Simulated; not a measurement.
# Cu (P6_3/mmc): a series of runs

The runs below take Cu through single point, equation of state, with PBE0.

Program: an electronic-structure code. These are calculated values, not measurements. Logs are shortened: lines on timing, memory, paths and dates and some standing lists are left out, and cuts for length are marked.

## Step 1: Starting point

It takes space group P6_3/mmc (No. 194, hexagonal). The conventional cell has a = 2.534 Å, b = 2.534 Å, c = 4.113 Å, α = 90.00°, β = 90.00°, γ = 120.00°. Around Cu (site symmetry -6m2) lie 12 Cu at 2.52 to 2.53 Å.

This isn't the form of Cu at room conditions, which is fcc.

## Step 2: Single point, PBE0, 10.75 Å³/atom (volume scaled by 0.94)

Input file input.yaml:

```yaml
crystal:
  lattice:
    - [2.4823658959, 0.0, 0.0]
    - [-1.2411829479, 2.1497919273, 0.0]
    - [0.0, 0.0, 4.0286174227]
  atoms:
    - { symbol: Cu, position: [0.6666666667, 0.3333333333, 0.75] }
    - { symbol: Cu, position: [0.3333333333, 0.6666666667, 0.25] }
hamiltonian:
  xc: pbe0
  pseudopotentials: { kind: paw }
kpoints:
  mp_grid: { grid: [6, 6, 4] }
scf:
  occupations: { method: fermi_dirac, width: 0.05 }
output:
  forces: true
  stress: true
  eigenvalues: true
```

Potentials or basis: built-in PAW.

Started as:

```bash
dft run input.yaml --threads 2 --pin off --max-ram 5632MiB --backend cpu --events-out ev --progress --plain --runs-dir out
```

Output:

```text
Warning: output.stress: scf.convergence.dr2_threshold = 1e-7 eV (the SCF's general default) is looser than the 2e-10 eV advised for a printed stress (1e-10 eV for each atom of the cell: 2). What an SCF threshold leaves in a stress goes as its square root, and in the free energy as the threshold itself, and one threshold admits the most on a small cell: of the crystals measured, under no hybrid functional and no lock of the moments, on runs that ended without the residual-converged pass, on stresses that held no estimate of that error, the worst erred by over 100 MPa in a component at 1e-7 eV an atom and by under 5 at 1e-10. Set scf.convergence.dr2_threshold to 2e-10 eV or tighter. The threshold is an SCF's pass mark: one that does not reach it within its budget of iterations ends unconverged, or closes short of it on a stop that the run arms, and scf.convergence.dr2_threshold's page says what that costs each kind of run
Warning: output.stress: scf.exx.energy_threshold = 1e-6 eV is looser than the 2e-8 eV advised for a stress under a hybrid functional (1e-8 eV for each atom of the cell: 2). Every SCF of the exchange loop can meet its threshold on dr2 while the loop round them stops early: no threshold on dr2 bounds what that leaves in the stress. Set scf.exx.energy_threshold to 2e-8 eV or tighter. The threshold is the loop's pass mark: a loop that does not reach it within its budget of cycles ends unconverged, and scf.exx.energy_threshold's page has the law
Warning: RAYON_NUM_THREADS=2 ignored (pool sized by the plan → 2); use --threads N
Engine: dft, x86_64-unknown-linux-gnu
Pseudopotentials: kind: paw
Pseudopotential: Cu, paw, valence charge 19, recommended cutoff 420 eV (normal), Cu.paw
Functional definition: PBE0
  parameter a = 0.25
  parameter kappa = 0.804
  parameter beta = 0.06672455060314922
  exchange = (1 - a)*pbe_x(kappa = kappa, mu = beta*pi^2/3) + a*exact_x
  correlation = pbe_c(beta = beta)
Crystal: 2 atoms, lattice volume = 21.499 Å³
Basis set: ecut = 420 eV, 391 PW (Γ), exchange–correlation on 36×36×54 points (8 copies of the dense FFT grid, shifted against one another)
Bands: 23, of which v1, the nominal top of the filled ones, is band 19 counted from 1 (18 counted from 0)
Symmetry: 24 space group operations
Space group: P63/mmc (ITA 194), of the structure as read, at distance tolerance 2.8e-5 Å
k-points: 21 of 144
Non-local potential: Cu, projectors of the file, l = 0: 3, l = 1: 2, l = 2: 3, l = 3: 1
PAW form: soft (Blöchl's): semilocal exchange-correlation on the pseudo side does not see the compensation charge
PAW frozen core: Cu, regenerated for the run's functional, and the local potential with it (the file was generated under x = pbe(κ = 0.804, μ = 0.2195149727645171), c = pbe(β = 0.06672455060314922))
PAW one-centre angular grid: Cu, 590 points (default); XC on 64 Gauss nodes
Initial density: superposition of atomic densities (neutral atoms: chi_scale 0, normalization atom), corrected by the library's trained network
Initial wavefunctions: pseudopotential atomic-orbital guess
Functional: x = pbe(κ = 0.804, μ = 0.2195149727645171), c = pbe(β = 0.06672455060314922), warm-up for x = 0.75 pbe(κ = 0.804, μ = 0.2195149727645171) + 0.25 exact, c = pbe(β = 0.06672455060314922)
SCF iter   1: F=—  HF=-13250.141243 eV  |F-HF|=—  |Δ(HF+E_count)|=         —  Δρ=1.87e-3  dr2=2.16e-4  ethr=1.77e-3  ⟨swp⟩=7.7  Hψ=2055  notcnv=0
preconditioner: auto → none  [metal: Δε(μ)=0.093 eV  Ē_g=11.800 eV  σ=0.050 eV  W_gap=0.43  n_scr=8 (ndim 8)  ℏωp=37.6 eV  f_vac=0.000  D(μ)=1.72/eV (n_scr^D=22)  sad-step TF]
SCF iter   2: F=—  HF=-13250.141427 eV  |F-HF|=—  |Δ(HF+E_count)|=   1.84e-4  Δρ=9.70e-4  dr2=5.21e-5  ethr=5.67e-7  ⟨swp⟩=3.8  Hψ=1323  notcnv=0  defer=2
SCF iter   3: F=—  HF=-13250.141507 eV  |F-HF|=—  |Δ(HF+E_count)|=   8.08e-5  Δρ=3.91e-4  dr2=1.29e-5  ethr=1.37e-7  ⟨swp⟩=3.0  Hψ=1049  notcnv=0  defer=1
iter 4 solved again at ethr=9.17e-11 eV; its pass at ethr=3.40e-8 eV (dr2=3.48e-8 eV) is discarded
SCF iter   4: F=—  HF=-13250.141510 eV  |F-HF|=—  |Δ(HF+E_count)|=   2.79e-6  Δρ=2.87e-5  dr2=4.05e-8  ethr=9.17e-11  ⟨swp⟩=4.1  Hψ=2509  notcnv=0  defer=1
SCF iter   5: F=—  HF=-13250.141510 eV  |F-HF|=—  |Δ(HF+E_count)|=   8.69e-8  Δρ=5.84e-6  dr2=4.07e-9  ethr=9.17e-11  ⟨swp⟩=3.7  Hψ=1159  notcnv=0  defer=1
SCF iter   6: F=-13250.141510 eV  HF=-13250.141510 eV  |F-HF|=5.64e-11  |Δ(HF+E_count)|=  7.35e-10  Δρ=1.07e-6  dr2=1.11e-10  ethr=1.07e-11  ⟨swp⟩=2.1  Hψ=890  notcnv=0  defer=1
SCF 1 converged in 6 iterations: F = -13250.141510 eV  dr2 = 1.11e-10
Initial density: handed on by an earlier stage of this run
Initial wavefunctions: those handed on with the density
Functional: x = 0.75 pbe(κ = 0.804, μ = 0.2195149727645171) + 0.25 exact, c = pbe(β = 0.06672455060314922)
Frozen-core exchange: fock
iter 1 solved again at ethr=1.50e-3 eV; its pass at ethr=1.00e-1 eV (dr2=5.70e-1 eV) is discarded
SCF iter   1: F=—  HF=-13248.409262 eV  |F-HF|=—  |Δ(HF+E_count)|=         —  Δρ=7.05e-2  dr2=6.50e-1  ethr=1.50e-3  ⟨swp⟩=2.0  Hψ=1932  notcnv=0
preconditioner: auto → none  [insulator: Δε(μ)=0.263 eV  Ē_g=15.198 eV  σ=0.050 eV  W_gap=0.62  n_scr=8 (ndim 8)  ℏωp=37.6 eV  f_vac=0.000  D(μ)=1.62/eV (n_scr^D=22)]
SCF iter   2: F=—  HF=-13248.383996 eV  |F-HF|=—  |Δ(HF+E_count)|=   2.53e-2  Δρ=4.65e-2  dr2=2.52e-1  ethr=1.50e-3  ⟨swp⟩=4.0  Hψ=1354  notcnv=0
[... 37 lines left out ...]
SCF iter  17: F=-13248.302431 eV  HF=-13248.302439 eV  |F-HF|=7.80e-6  |Δ(HF+E_count)|=   4.42e-5  Δρ=2.74e-4  dr2=4.38e-4  ethr=1.89e-12  ⟨swp⟩=5.1  Hψ=2105  notcnv=0  defer=1
SCF iter  18: F=-13248.301905 eV  HF=-13248.301934 eV  |F-HF|=2.93e-5  |Δ(HF+E_count)|=   5.05e-4  Δρ=5.42e-4  dr2=2.20e-3  ethr=1.89e-12  ⟨swp⟩=5.4  Hψ=2252  notcnv=0  defer=1
SCF iter  19: F=-13248.301439 eV  HF=-13248.301566 eV  |F-HF|=1.27e-4  |Δ(HF+E_count)|=   3.68e-4  Δρ=1.08e-3  dr2=4.51e-3  ethr=1.89e-12  ⟨swp⟩=5.1  Hψ=2038  notcnv=0  defer=1
SCF iter  20: F=-13248.302504 eV  HF=-13248.302693 eV  |F-HF|=1.89e-4  |Δ(HF+E_count)|=   1.13e-3  Δρ=1.32e-3  dr2=5.69e-3  ethr=1.89e-12  ⟨swp⟩=5.2  Hψ=2222  notcnv=0  defer=1
SCF iter  21: F=-13248.309163 eV  HF=-13248.309325 eV  |F-HF|=1.62e-4  |Δ(HF+E_count)|=   6.63e-3  Δρ=1.23e-3  dr2=2.54e-3  ethr=1.89e-12  ⟨swp⟩=6.0  Hψ=2325  notcnv=0  defer=1
SCF iter  22: F=-13248.312162 eV  HF=-13248.312197 eV  |F-HF|=3.51e-5  |Δ(HF+E_count)|=   2.87e-3  Δρ=6.55e-4  dr2=3.64e-4  ethr=1.89e-12  ⟨swp⟩=6.0  Hψ=2324  notcnv=0  defer=1
SCF iter  23: F=-13248.312423 eV  HF=-13248.312442 eV  |F-HF|=1.96e-5  |Δ(HF+E_count)|=   2.45e-4  Δρ=3.94e-4  dr2=1.46e-4  ethr=1.89e-12  ⟨swp⟩=5.7  Hψ=2259  notcnv=0
SCF iter  24: F=-13248.312560 eV  HF=-13248.312581 eV  |F-HF|=2.17e-5  |Δ(HF+E_count)|=   1.39e-4  Δρ=3.72e-4  dr2=4.98e-5  ethr=1.89e-12  ⟨swp⟩=5.1  Hψ=2115  notcnv=0  defer=1
SCF iter  25: F=-13248.312604 eV  HF=-13248.312611 eV  |F-HF|=7.77e-6  |Δ(HF+E_count)|=   3.01e-5  Δρ=2.81e-4  dr2=2.34e-5  ethr=1.89e-12  ⟨swp⟩=5.0  Hψ=2021  notcnv=0  defer=1
SCF iter  26: F=-13248.312630 eV  HF=-13248.312632 eV  |F-HF|=1.70e-6  |Δ(HF+E_count)|=   2.05e-5  Δρ=1.57e-4  dr2=4.71e-6  ethr=1.89e-12  ⟨swp⟩=5.3  Hψ=2160  notcnv=0  defer=1
SCF 4 stopped early in 26 iterations: F = -13248.312630 eV  dr2 = 4.71e-6
hybrid outer 3: dexx = +2.649e-2 eV, tail = 7.81e-5 eV, Δε = 4.97e-1 eV (about 7.34e-2 eV left of the loop's levels)
Frozen-core exchange: fock
SCF iter   1: F=—  HF=-13248.314117 eV  |F-HF|=—  |Δ(HF+E_count)|=         —  Δρ=5.68e-5  dr2=5.08e-7  ethr=5.11e-7  ⟨swp⟩=2.9  Hψ=991  notcnv=0
preconditioner: auto → none  [insulator: Δε(μ)=0.554 eV  Ē_g=14.738 eV  σ=0.050 eV  W_gap=0.92  n_scr=8 (ndim 8)  ℏωp=37.6 eV  f_vac=0.000  D(μ)=0.51/eV (n_scr^D=2)]
SCF iter   2: F=—  HF=-13248.314118 eV  |F-HF|=—  |Δ(HF+E_count)|=   9.48e-7  Δρ=3.01e-5  dr2=9.95e-8  ethr=9.12e-10  ⟨swp⟩=4.1  Hψ=1290  notcnv=0  defer=2
SCF iter   3: F=-13248.314118 eV  HF=-13248.314118 eV  |F-HF|=1.76e-9  |Δ(HF+E_count)|=   1.21e-8  Δρ=5.87e-6  dr2=3.83e-9  ethr=2.49e-10  ⟨swp⟩=3.1  Hψ=963  notcnv=0  defer=2
SCF 5 converged in 3 iterations: F = -13248.314118 eV  dr2 = 3.83e-9
  Residual-converged pass: ⟨swp⟩=3.7  Hψ=1315  notcnv=0  max |occ|·‖R‖ = 2.0e-6 eV (tolerance 2.0e-6 eV)  dr2=3.95e-9  dr2_onsite=1.49e-9  max |Δocc| = 1.3e-12
hybrid outer 4: dexx = +1.246e-6 eV, tail = 3.82e-8 eV, Δε = 1.17e-2 eV (about 2.04e-3 eV left of the loop's levels)
at 12 of the mixer's solves, all of them in the SCFs whose states led to this one, it left a direction of its history that read negative out of its fit and stepped the other way along it
hybrid SCF converged: 4 outer / 43 inner (+6 warm-up), last move |dexx| = 1.25e-6 eV, tail = 3.82e-8 eV
Stability not checked: this state was not tested for a lower state beside it, because the functional holds exact exchange (a hybrid, or Hartree-Fock), whose exchange loop this test does not read (fock_operator; see scf.lower_state_search)
Free energy (F): -13248.314118 eV
Frozen-core exchange: fock
Harris-Foulkes:  -13248.314118 eV  (|F-HF|=1.76e-9)
Internal energy: -13248.309327 eV  (E = F + TS)
E sigma→0 (E₀):  -13248.311723 eV
Entropy (-TS):   -0.004791 eV (-2.396 meV/atom)
Fermi energy:    18.045404 eV
--- Per-component energies (eV) ---
  E_band       = -779.017763
  E_kinetic    = 605.006081
  E_local      = -7802.933961  (includes V_loc(G=0)·N_el)
  E_nonlocal   = 801.711688
  E_hartree    = 3472.446539
  E_xc         = -138.519648
  E_vxc        = -178.642725  (∫ρ·V_xc dr)
  E_exx        = -233.947791  (= α·E_x^exact, valence–valence)
  E_paw        = -3148.895702  (= ΣΔE_a)
  E_vpaw       = -681.162412  (= ΣTr[D̂ρ^β])
  E_aug_tail   = 0.000556  (compensation charges beyond the density's cutoff)
  E_ewald      = -6802.707012
  E_core_change = -0.470063  (= ΣΔE_core)
  E_smearing   = -0.004791  (= −TS)
  E_closure    = -0.000013  (closes the sum)
  Σ components = -13248.314118   (vs F -13248.314118, Δ=-1.82e-12)
--- Forces (eV/Å), atoms counted from 1 ---
  atom   1  Cu    -0.00000000     0.00000000     0.00000000
  atom   2  Cu     0.00000000    -0.00000000    -0.00000000
  max |Σ_I F_I| component: 6.94e-18 eV/Å
--- Stress (GPa, compression-positive) ---
       21.053515      -0.000000       0.000000
       -0.000000      21.053515      -0.000000
        0.000000      -0.000000      18.043465
  P = ⅓ Tr σ = 20.0502 GPa (200.502 kbar)
--- Band table (eV; the first three rows and the last of 21) ---
  k-point 0: bands = ["-100.5562", "-100.5304", "-56.4340", "-56.2561", "-56.2561", "-56.2499", "-56.2251", "-56.2251", "6.9476", "11.1401", "13.4302", "13.4717", "13.4717", "13.7293", "13.7293", "14.0400", "14.0400", "15.1093", "15.1093", "17.0229", "24.0884", "42.1471", "43.6636"]
  k-point 1: bands = ["-100.5524", "-100.5342", "-56.4068", "-56.2765", "-56.2513", "-56.2513", "-56.2294", "-56.2294", "7.6365", "10.9410", "13.3117", "13.3771", "13.3771", "13.6046", "13.6046", "14.3272", "14.3272", "14.6846", "15.0242", "15.0242", "27.5980", "40.4408", "42.3447"]
  k-point 2: bands = ["-100.5434", "-100.5434", "-56.3416", "-56.3416", "-56.2401", "-56.2401", "-56.2401", "-56.2401", "9.4587", "9.4587", "13.2394", "13.2394", "13.4074", "13.4074", "13.4074", "13.4074", "14.7593", "14.7593", "14.7593", "14.7593", "33.7173", "33.7173", "42.9155"]
  k-point 20: bands = ["-100.5252", "-100.5252", "-56.3828", "-56.3828", "-56.3355", "-56.3355", "-56.2802", "-56.2802", "12.3533", "12.3533", "12.5312", "12.5312", "13.2186", "13.2186", "14.1172", "14.1172", "15.1638", "15.1638", "23.8538", "23.8538", "25.5070", "25.5070", "27.7230"]
```

Run time: 40 s. Hardware: 2 threads of Intel Xeon at 2.50GHz (Skylake/Cascade Lake), shared host; peak memory 0.65 GiB.

What came out:

* Free energy: -13248.3141 eV
* Pressure: 20.1 GPa
* Band gap on the k mesh: none (metal or under the smearing width)

Caveat: the k mesh is coarse (spacing up to 0.49 Å⁻¹), so the values aren't converged, least of all with exact exchange; the pressure holds a Pulay correction of +0.5 GPa for the finite cutoff; the PAW data sets come from PBE, with cores solved anew for the run's functional, which leaves a small shift of forces and pressure; the thresholds are loose for stress.

## Step 3: Single point, PBE0, 10.98 Å³/atom (volume scaled by 0.96)

input.yaml, as its differences from that of step 2:

```diff
@@ -2,5 +2,5 @@
   lattice:
-    - [2.4823658959, 0.0, 0.0]
-    - [-1.2411829479, 2.1497919273, 0.0]
-    - [0.0, 0.0, 4.0286174227]
+    - [2.4998479218, 0.0, 0.0]
+    - [-1.2499239609, 2.1649318059, 0.0]
+    - [0.0, 0.0, 4.0569889027]
   atoms:
```

Potentials or basis: built-in PAW.

Started as:

```bash
dft run input.yaml --threads 2 --pin off --max-ram 5632MiB --backend cpu --events-out ev --progress --plain --runs-dir out
```

Run time: 49 s. Hardware: 2 threads of Intel Xeon at 2.50GHz (Skylake/Cascade Lake), shared host; peak memory 0.65 GiB.

The run converged. Its results:

* Free energy: -13248.3647 eV
* Pressure: 15.6 GPa
* Band gap on the k mesh: none (metal or under the smearing width)

Caveat: the k mesh is coarse (spacing up to 0.48 Å⁻¹), so the values aren't converged, least of all with exact exchange; the pressure holds a Pulay correction of +0.5 GPa for the finite cutoff; the PAW data sets come from PBE, with cores solved anew for the run's functional, which leaves a small shift of forces and pressure; the thresholds are loose for stress.

## Step 4: Single point, PBE0, 11.21 Å³/atom (volume scaled by 0.98)

input.yaml, as its differences from that of step 3:

```diff
@@ -2,5 +2,5 @@
   lattice:
-    - [2.4998479218, 0.0, 0.0]
-    - [-1.2499239609, 2.1649318059, 0.0]
-    - [0.0, 0.0, 4.0569889027]
+    - [2.5170887971, 0.0, 0.0]
+    - [-1.2585443986, 2.1798628419, 0.0]
+    - [0.0, 0.0, 4.0849690207]
   atoms:
```

Started as:

```bash
dft run input.yaml --threads 2 --pin off --max-ram 5632MiB --backend cpu --events-out ev --progress --plain --runs-dir out
```

Run time: 54 s. Hardware: 2 threads of Intel Xeon at 2.50GHz (Skylake/Cascade Lake), shared host; peak memory 0.65 GiB.

It converged, with:

```yaml
Free_energy: -13248.4038 eV
Pressure: 11.7 GPa
Band_gap_on_the_k_mesh: none (metal or under the smearing width)
```

Caveat: the k mesh is coarse (spacing up to 0.48 Å⁻¹), so the values aren't converged, least of all with exact exchange; the pressure holds a Pulay correction of +0.5 GPa for the finite cutoff; the PAW data sets come from PBE, with cores solved anew for the run's functional, which leaves a small shift of forces and pressure; the thresholds are loose for stress.

## Step 5: Single point, PBE0, 11.44 Å³/atom

input.yaml, as its differences from that of step 4:

```diff
@@ -2,5 +2,5 @@
   lattice:
-    - [2.5170887971, 0.0, 0.0]
-    - [-1.2585443986, 2.1798628419, 0.0]
-    - [0.0, 0.0, 4.0849690207]
+    - [2.5340966698, 0.0, 0.0]
+    - [-1.2670483349, 2.1945920917, 0.0]
+    - [0.0, 0.0, 4.112571]
   atoms:
@@ -19 +19,5 @@
   eigenvalues: true
+  write_density: true
+  write_potential: true
+  elf: true
+  volumetric_format: npy
```

Started as:

```bash
dft run input.yaml --threads 2 --pin off --max-ram 5632MiB --backend cpu --events-out ev --progress --plain --runs-dir out
```

Run time: 51 s. Hardware: 2 threads of Intel Xeon at 2.50GHz (Skylake/Cascade Lake), shared host; peak memory 0.66 GiB.

It converged, with:

```yaml
Free_energy: -13248.4320 eV
Pressure: 8.1 GPa
Band_gap_on_the_k_mesh: none (metal or under the smearing width)
```

Caveat: the k mesh is coarse (spacing up to 0.48 Å⁻¹), so the values aren't converged, least of all with exact exchange; the pressure holds a Pulay correction of +0.4 GPa for the finite cutoff; the PAW data sets come from PBE, with cores solved anew for the run's functional, which leaves a small shift of forces and pressure; the thresholds are loose for stress.

## Step 6: Single point, PBE0, 11.66 Å³/atom (volume scaled by 1.02)

input.yaml, as its differences from that of step 5:

```diff
@@ -2,5 +2,5 @@
   lattice:
-    - [2.5340966698, 0.0, 0.0]
-    - [-1.2670483349, 2.1945920917, 0.0]
-    - [0.0, 0.0, 4.112571]
+    - [2.550879256, 0.0, 0.0]
+    - [-1.275439628, 2.2091262377, 0.0]
+    - [0.0, 0.0, 4.1398073633]
   atoms:
```

Potentials or basis: built-in PAW.

Started as:

```bash
dft run input.yaml --threads 2 --pin off --max-ram 5632MiB --backend cpu --events-out ev --progress --plain --runs-dir out
```

Wall time 46 s (2 threads of Intel Xeon at 2.50GHz (Skylake/Cascade Lake), shared host); peak memory 0.66 GiB.

The run converged. Its results:

- Free energy: -13248.4507 eV
- Pressure: 5.0 GPa
- Band gap on the k mesh: none (metal or under the smearing width)

Caveat: the k mesh is coarse (spacing up to 0.47 Å⁻¹), so the values aren't converged, least of all with exact exchange; the pressure holds a Pulay correction of +0.4 GPa for the finite cutoff; the PAW data sets come from PBE, with cores solved anew for the run's functional, which leaves a small shift of forces and pressure; the thresholds are loose for stress.

## Step 7: Single point, PBE0, 11.89 Å³/atom (volume scaled by 1.04)

input.yaml, as its differences from that of step 6:

```diff
@@ -2,5 +2,5 @@
   lattice:
-    - [2.550879256, 0.0, 0.0]
-    - [-1.275439628, 2.2091262377, 0.0]
-    - [0.0, 0.0, 4.1398073633]
+    - [2.5674438712, 0.0, 0.0]
+    - [-1.2837219356, 2.2234716153, 0.0]
+    - [0.0, 0.0, 4.1666899825]
   atoms:
```

Started as:

```bash
dft run input.yaml --threads 2 --pin off --max-ram 5632MiB --backend cpu --events-out ev --progress --plain --runs-dir out
```

Run time: 40 s. Hardware: 2 threads of Intel Xeon at 2.50GHz (Skylake/Cascade Lake), shared host; peak memory 0.66 GiB.

It converged, with:

| Quantity | Value |
| --- | --- |
| Free energy | -13248.4609 eV |
| Pressure | 2.2 GPa |
| Band gap on the k mesh | none (metal or under the smearing width) |

Caveat: the k mesh is coarse (spacing up to 0.47 Å⁻¹), so the values aren't converged, least of all with exact exchange; the pressure holds a Pulay correction of +0.4 GPa for the finite cutoff; the PAW data sets come from PBE, with cores solved anew for the run's functional, which leaves a small shift of forces and pressure; the thresholds are loose for stress.

## Step 8: Single point, PBE0, 12.12 Å³/atom (volume scaled by 1.06)

input.yaml, as its differences from that of step 7:

```diff
@@ -2,5 +2,5 @@
   lattice:
-    - [2.5674438712, 0.0, 0.0]
-    - [-1.2837219356, 2.2234716153, 0.0]
-    - [0.0, 0.0, 4.1666899825]
+    - [2.5837974578, 0.0, 0.0]
+    - [-1.2918987289, 2.2376342367, 0.0]
+    - [0.0, 0.0, 4.1932301247]
   atoms:
```

Started as:

```bash
dft run input.yaml --threads 2 --pin off --max-ram 5632MiB --backend cpu --events-out ev --progress --plain --runs-dir out
```

Run time: 40 s. Hardware: 2 threads of Intel Xeon at 2.50GHz (Skylake/Cascade Lake), shared host; peak memory 0.66 GiB.

It converged, with:

```
Free energy            : -13248.4636 eV
Pressure               : -0.3 GPa
Band gap on the k mesh : none (metal or under the smearing width)
```

Caveat: the k mesh is coarse (spacing up to 0.47 Å⁻¹), so the values aren't converged, least of all with exact exchange; the pressure holds a Pulay correction of +0.4 GPa for the finite cutoff; the PAW data sets come from PBE, with cores solved anew for the run's functional, which leaves a small shift of forces and pressure; the thresholds are loose for stress.

## Step 9: Equation of state, PBE0

Potentials or basis: built-in PAW.

This step only gathers the single runs of the series.

What came out:

* Equilibrium volume: 12.09 Å³/atom (rough: see the caveat)
* Bulk modulus at fixed shape and positions: 128 GPa (rough)

Energy against volume, from the lowest point:
```csv
volume (Å³/atom),energy (meV/atom)
10.749,74.73
10.978,49.42
11.207,29.91
11.436,15.80
11.664,6.44
11.893,1.35
12.122,0.00
```

Caveat: the k mesh is coarse (spacing up to 0.48 Å⁻¹), so the values aren't converged, least of all with exact exchange; the minimum lies near or beyond the end of the volumes run; the cell was scaled at fixed shape and fractional positions, which overstates the stiffness of a crystal with free parameters, most of all of layers and chains; the PAW data sets were made with another functional, which shifts forces and pressure a little.
